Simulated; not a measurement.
# Settings compared: AgBr

input.yaml:

```yaml
crystal:
  lattice:
    - [0.0, 2.899014, 2.899014]
    - [2.899014, 0.0, 2.899014]
    - [2.899014, 2.899014, 0.0]
  atoms:
    - { symbol: Ag, position: [0.0, 0.0, 0.0] }
    - { symbol: Br, position: [0.5, 0.5, 0.5] }
  symmetry: { tolerance: 0.0003 }
kpoints:
  mp_grid: { grid: [5, 5, 5], shift: [0, 0, 0] }
magnetization:
  spin_polarized: false
scf:
  occupations: { method: fermi_dirac }
hamiltonian:
  pseudopotentials: { kind: paw }
  xc: pbe
basis:
  ecutwfc: 420
output:
  forces: true
  stress: true
  eigenvalues: true
  write_density: true
  write_potential: true
  elf: true
  volumetric_format: npy
```

Launch command:

```bash
dft run input.yaml --threads 1 --pin off --max-ram 2560MiB --backend cpu --events-out ev --progress --plain --runs-dir out
```

Origin of the cell: a database entry, scaled a little.

The smearing width isn't typed, so it takes its default of 0.1 eV.

Output of this run (shortened):

```
Pseudopotentials: kind: paw
Pseudopotential: Ag, paw, valence charge 19, recommended cutoff 420 eV (normal), Ag.paw
Pseudopotential: Br, paw, valence charge 7, recommended cutoff 420 eV (normal), Br.paw
Functional definition: PBE
  exchange = pbe_x(kappa = kappa, mu = beta*pi^2/3)
  correlation = pbe_c(beta = beta)
Crystal: 2 atoms, lattice volume = 48.728 Å³
Basis set: ecut = 420 eV, 941 PW (Γ), exchange–correlation on 60×60×60 points (8 copies of the dense FFT grid, shifted against one another)
Bands: 17, of which v1, the nominal top of the filled ones, is band 13 counted from 1 (12 counted from 0)
Symmetry: 48 space group operations
Space group: Fm-3m (ITA 225), of the structure as read, at distance tolerance 1.1e-3 Å
k-points: 10 of 125
[… 4 lines left out …]
Initial density: superposition of atomic densities (neutral atoms: chi_scale 0, normalization atom), corrected by the library's trained network
Functional: x = pbe(κ = 0.804, μ = 0.219515), c = pbe(β = 0.066725)
SCF iter   1: F=—  HF=-10374.357321 eV  Δρ=2.99e-4  dr2=1.43e-5
SCF iter   2: F=—  HF=-10374.358985 eV  Δρ=2.06e-4  dr2=9.53e-6
SCF iter   3: F=—  HF=-10374.359011 eV  Δρ=1.15e-4  dr2=5.19e-6
SCF iter   4: F=—  HF=-10374.359013 eV  Δρ=2.50e-5  dr2=2.10e-7
SCF iter   5: F=-10374.359013 eV  HF=-10374.359013 eV  Δρ=6.39e-6  dr2=2.24e-8
SCF iter   6: F=-10374.359013 eV  HF=-10374.359013 eV  Δρ=2.29e-6  dr2=1.18e-9
SCF 1 converged in 6 iterations: F = -10374.359013 eV  dr2 = 1.18e-9
SCF converged after 6 iterations
Free energy (F): -10374.359013 eV
Harris-Foulkes:  -10374.359013 eV  (|F-HF|=1.92e-9)
Internal energy: -10374.357480 eV  (E = F + TS)
E sigma→0 (E₀):  -10374.358246 eV
Entropy (-TS):   -0.001533 eV (-0.767 meV/atom)
Fermi energy:    8.161158 eV
--- Per-component energies (eV) ---
  E_band       = -371.441143
  E_kinetic    = 661.195589
  E_local      = -3369.159256  (includes V_loc(G=0)·N_el)
  E_nonlocal   = 153.915058
  E_hartree    = 1473.285825
  E_xc         = -447.246824
  E_vxc        = -335.645807  (∫ρ·V_xc dr)
  E_paw        = -6152.124447  (= ΣΔE_a)
  E_vpaw       = -428.316966  (= ΣTr[D̂ρ^β])
  E_aug_tail   = 0.000312  (compensation charges beyond the density's cutoff)
  E_ewald      = -2694.223737
  E_smearing   = -0.001533  (= −TS)
  Σ components = -10374.359013   (vs F -10374.359013, Δ=0.00e0)
--- Forces (eV/Å), atoms counted from 1 ---
  atom   1  Ag    -0.000000    -0.000000     0.000000
  atom   2  Br     0.000000    -0.000000    -0.000000
  max |Σ_I F_I| component: 0.0 eV/Å
--- Stress (GPa, compression-positive) ---
        0.966632       0.000000       0.000000
        0.000000       0.966632       0.000000
        0.000000      -0.000000       0.966632
  P = ⅓ Tr σ = 0.9666 GPa (9.666 kbar)
```

The same input was run again with these changes:

1. `hamiltonian.hubbard` default → { sites: [{ species: Ag, l: d, u_eff: 3.0 }], double_counting: fll }
2. `scf.occupations.method` fermi_dirac → tetrahedron_uncorrected; `scf.mixing.preconditioner` default → kerker; `hamiltonian.dispersion` default → d4
3. `scf.algorithm` default → direct_min
4. `kpoints.mp_grid.grid` [5, 5, 5] → [0, 5, 5]; `scf.max_iter` default → 80

```json
{"run": "base", "end": "converged", "SCF iterations": "6", "P (GPa)": "0.97", "max force component (eV/Å)": "0.000", "moment (μB)": "–", "ΔE(σ→0) (meV/atom)": "0"}
{"run": "1", "end": "converged", "SCF iterations": "8", "P (GPa)": "1.43", "max force component (eV/Å)": "0.000", "moment (μB)": "–", "ΔE(σ→0) (meV/atom)": "–"}
{"run": "2", "end": "converged", "SCF iterations": "6", "P (GPa)": "-1.36", "max force component (eV/Å)": "0.000", "moment (μB)": "–", "ΔE(σ→0) (meV/atom)": "–"}
{"run": "3", "end": "converged", "SCF iterations": "4", "P (GPa)": "0.97", "max force component (eV/Å)": "0.000", "moment (μB)": "–", "ΔE(σ→0) (meV/atom)": "0.00"}
{"run": "4", "end": "input refused", "SCF iterations": "0", "P (GPa)": "–", "max force component (eV/Å)": "–", "moment (μB)": "–", "ΔE(σ→0) (meV/atom)": "–"}
```

Energies are compared only where functional, datasets, charge and starting cell are the same.

The base run ran for 0.82 s on 1 thread of Intel(R) Xeon(R) 6975P-C (Granite Rapids), on a shared host, peak memory 0.4 GiB, from the program's own first density.
